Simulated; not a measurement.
## Zr2Ga: pressure against volume

Zr2Ga, I4/mcm, a = 6.625 Å, c = 5.388 Å. The structure is a COD entry; whether it is the stable form wasn't checked. The program: PBEsol, PAW, 420 eV, Γ-centred 8×8×8 mesh on 6 atoms, Gaussian smearing 0.10 eV; no spin polarisation. Shape and atoms are relaxed at each volume; pressure is positive in compression.

```tsv
V (Å³/atom)	P (GPa)
17.343	18.58
17.934	12.93
18.525	8.00
19.116	3.71
19.708	-0.01
20.299	-3.23
20.890	?
21.678	-9.16
```

Problem. Take V0 = 19.708 Å³/atom, count pressures from its P0 = -0.01 GPa, fit the third-order Birch–Murnaghan form to the other rows, and predict the missing pressure.

Solution. With the Eulerian strain f = ½[(V0/V)^(2/3) − 1] and y = (P − P0)/[3f(1 + 2f)^(5/2)], the form is the line y = B0 + 1.5 B0 (B0′ − 4) f. Rows (f, y): 0.04448, 112.6; 0.03245, 113.6; 0.02107, 114.3; 0.01027, 114.8; -0.00975, 115.6; -0.03077, 116.2. Means f = 0.01129, y = 114.52; Σ(Δf)² = 0.003858, ΣΔfΔy = -0.1790; the slope is their ratio. y = 115.0 − 46.40 f GPa, so B0 = 115.0 GPa and B0′ = 4 + 2 × (-46.40)/(3 × 115.0) = 3.73. At V = 20.890, f = -0.01904, y = 115.88 and P = -6.02 GPa. The run gave -6.02 GPa, the same to the digits shown.

Wall times with 6 atoms in the input, where recorded: PBEsol fixed-volume relaxation (7 runs), 75 to 91 s each; PBEsol cell relaxation, 1.7 min. They ran on one thread of Arm Neoverse V1. The times give a sense of scale, and aren't a controlled comparison. The hosts were shared, and the program was a development build.
